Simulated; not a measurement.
## KBS4Cl4O12 — field gradients at the nuclei

The cell is a refined structure from the COD, its atoms then relaxed with PBE in this cell.

```cif
data_KBS4Cl4O12
_symmetry_space_group_name_H-M 'Cc'
_symmetry_Int_Tables_number 9
_cell_length_a 8.1468
_cell_length_b 20.0851
_cell_length_c 10.5130
_cell_angle_alpha 90.000
_cell_angle_beta 109.317
_cell_angle_gamma 90.000
loop_
_atom_site_label
_atom_site_type_symbol
_atom_site_symmetry_multiplicity
_atom_site_Wyckoff_symbol
_atom_site_fract_x
_atom_site_fract_y
_atom_site_fract_z
K K 4 a 0.3130 0.0825 0.5954
B B 4 a 0.3827 0.6194 0.9979
S5 S 4 a 0.7145 0.2219 0.0628
S6 S 4 a 0.4737 0.6447 0.7765
S7 S 4 a 0.6495 0.0187 0.9551
S8 S 4 a 0.1802 0.0933 0.2023
Cl13 Cl 4 a 0.4648 0.2410 0.9477
Cl14 Cl 4 a 0.7344 0.1735 0.6488
Cl15 Cl 4 a 0.7662 0.9507 0.8706
Cl16 Cl 4 a 0.3772 0.1598 0.2631
O21 O 4 a 0.7664 0.1772 0.9603
O22 O 4 a 0.3076 0.7842 0.0788
O23 O 4 a 0.7142 0.1848 0.1795
O24 O 4 a 0.4252 0.5983 0.8776
O25 O 4 a 0.5483 0.6027 0.6990
O26 O 4 a 0.5620 0.7038 0.8409
O27 O 4 a 0.8064 0.0608 0.0442
O28 O 4 a 0.5807 0.9831 0.0448
O29 O 4 a 0.5355 0.0584 0.8479
O30 O 4 a 0.5361 0.6404 0.1127
O31 O 4 a 0.2254 0.0436 0.1209
O32 O 4 a 0.1407 0.0733 0.3207
```

One atom of each set is listed; the run and its k-mesh use a cell of 44 atoms with edges of 10.84, 10.84, 10.51 Å.

Method: Kohn–Sham DFT, PBE, plane waves and PAW, scalar-relativistic, 420 eV cutoff, Γ-centred 3×3×2 k-points, Fermi–Dirac smearing 0.02 eV.

V_zz is the principal component of the electric field gradient with the largest magnitude, η = (V_xx − V_yy)/V_zz and C_Q = eQV_zz/h.

K-41: I = 3/2, Q = 73.40 mb; ¹¹B: I = 3/2, Q = 40.59 mb; S-33: I = 3/2, Q = -69.40 mb; ³⁷Cl: I = 3/2, Q = -63.93 mb; 17O: I = 5/2, Q = -25.58 mb. Q values from Pyykkö, Mol. Phys. 116, 1328 (2018).

Problem. Which values are expected at the nuclei?

Solution. 

```tsv
site	atoms	first shell	V_xx, V_yy, V_zz (10²¹ V/m²)	η	C_Q (MHz)
K	2	6 O at 2.67–2.77 Å	0.21, 0.91, -1.11	0.63	-1.98
B	2	4 O at 1.47–1.49 Å	0.009, 0.081, -0.090	0.80	-0.088
S5	2	3 O at 1.44–1.57 Å, 1 Cl at 2.03 Å	2.18, 3.96, -6.13	0.29	10.3
S6	2	3 O at 1.44–1.56 Å, 1 Cl at 2.05 Å	1.63, 4.60, -6.23	0.48	10.4
S7	2	3 O at 1.44–1.56 Å, 1 Cl at 2.03 Å	1.36, 4.41, -5.77	0.53	9.69
S8	2	3 O at 1.44–1.56 Å, 1 Cl at 2.02 Å	2.25, 3.62, -5.88	0.23	9.86
Cl13	2	1 S at 2.03 Å	-18.27, -19.58, 37.9	0.03	-58.5
Cl14	2	1 S at 2.05 Å	-17.72, -19.70, 37.4	0.05	-57.8
Cl15	2	1 S at 2.03 Å	-18.30, -20.0, 38.3	0.04	-59.2
Cl16	2	1 S at 2.02 Å	-18.34, -19.83, 38.2	0.04	-59.0
O21	2	1 B at 1.47 Å, 1 S at 1.57 Å, angle 124°	-4.17, -11.87, 16.03	0.48	-9.92
O22	2	1 S at 1.44 Å; also 1 K at 2.68 Å	-5.18, -7.36, 12.54	0.17	-7.76
O23	2	1 S at 1.44 Å	-4.68, -7.47, 12.15	0.23	-7.52
O24	2	1 B at 1.48 Å, 1 S at 1.56 Å, angle 127°	-5.20, -10.59, 15.78	0.34	-9.76
O25	2	1 S at 1.44 Å; also 1 K at 2.75 Å	-5.42, -7.18, 12.60	0.14	-7.80
O26	2	1 S at 1.44 Å	-5.04, -7.07, 12.10	0.17	-7.49
O27	2	1 B at 1.49 Å, 1 S at 1.56 Å, angle 126°	-4.94, -10.80, 15.74	0.37	-9.74
O28	2	1 S at 1.44 Å; also 1 K at 2.75 Å	-5.61, -6.91, 12.52	0.10	-7.74
O29	2	1 S at 1.44 Å; also 1 K at 2.72 Å	-5.40, -6.97, 12.37	0.13	-7.65
O30	2	1 B at 1.48 Å, 1 S at 1.56 Å, angle 126°	-3.98, -12.12, 16.09	0.51	-9.95
O31	2	1 S at 1.44 Å; also 1 K at 2.67 Å	-4.72, -7.64, 12.36	0.24	-7.65
O32	2	1 S at 1.44 Å; also 1 K at 2.77 Å	-5.11, -7.29, 12.40	0.18	-7.67
```

At Cl13, Cl14, Cl15, Cl16, O22 and O23 and others V_zz points along its bond to S (within 4°) in each case.

The run behind this (44 atoms in its input) took 4.4 min of wall time on 4 threads of Intel Xeon 6975P-C (Granite Rapids), with a peak memory of 3.6 GiB. Launch command: `dft run input.yaml --threads 4 --pin off --max-ram 8192MiB --backend cpu --events-out ev --progress --plain --runs-dir out`. The host was shared with other jobs. The program was a development build.
